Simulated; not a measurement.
**LaNi4B**

Level of theory: DFT, PBE, scalar-relativistic, collinear spin; plane waves to 420 eV with PAW datasets, Γ-centred 6×6×4 mesh, 0.05 eV Gaussian smearing; PAW files: the program's generated set soft_2.

```
CELL_PARAMETERS angstrom
5.10663 0.00000 0.00000
-2.55331 4.42247 0.00000
0.00000 0.00000 7.01468
ATOMIC_POSITIONS crystal
La 0.00000 0.00000 0.50000
La 0.00000 0.00000 0.00000
Ni 0.50000 0.00000 0.29512
Ni 0.50000 0.50000 0.29512
Ni 0.00000 0.50000 0.29512
Ni 0.00000 0.50000 0.70488
Ni 0.50000 0.50000 0.70488
Ni 0.50000 0.00000 0.70488
Ni 0.33333 0.66667 0.00000
Ni 0.66667 0.33333 0.00000
B 0.33333 0.66667 0.50000
B 0.66667 0.33333 0.50000
```

The chain of runs began from a cell as deposited in COD, expanded in volume. The relaxed cell keeps the space group but stands far from the database's in volume, proportions or bond lengths, so the results may not describe the measured structure. The database's entry of this formula in the relaxed cell's space group, P6/mmm, has axes of 5.232 × 5.232 × 7.036 Å and 13.90 Å³/atom (2005), the relaxed one 5.107 × 5.107 × 7.015 Å and 13.20.

Magnetic state: non-magnetic, site spin moments none.

The geometry was relaxed with PBE and stays fixed; the gap of the first row includes a band path, the others are on their meshes. A negative pressure means that the level wants a smaller cell.

```tsv
level	k-mesh	gap (eV)	P (GPa)	f electrons (Löwdin)	rough cost (core-min)
PBE	6×6×4	metal	0.0	0.32	–
PBE with spin–orbit coupling, moments started along [001]	6×6×4	metal	0.0	0.32	10
r²SCAN	6×6×4, 500 eV	metal	-3.8	0.30	2.9
LDA	6×6×4	metal	-11.5	0.32	–
```

Q: What do the gap and the pressure become under PBEsol (6×6×4)?

A: Gap zero (metallic), pressure -6.7 GPa.

**Why the levels differ.**

To first order a pressure P at this geometry moves the equilibrium volume by ΔV/V ≈ P/B0, with B0 = 141 GPa from PBE's equation of state: r²SCAN −3.78/141.1 = −2.7 %, about 12.8 Å³/atom; PBEsol −6.71/141.1 = −4.8 %, about 12.6 Å³/atom; LDA −11.54/141.1 = −8.2 %, about 12.1 Å³/atom (from 13.20). These are estimates, not relaxations, and those over 6 % overshoot where the cell shrinks, since it stiffens.

The pressures rise from LDA over PBEsol to PBE. The gradient terms favour an uneven density and so weaken the binding; PBEsol's are smaller than PBE's, and LDA has none.

Pressures are a third of the stress tensor's trace; costs are rough, on shared cores (Intel(R) Xeon(R) 6975P-C (Granite Rapids)).
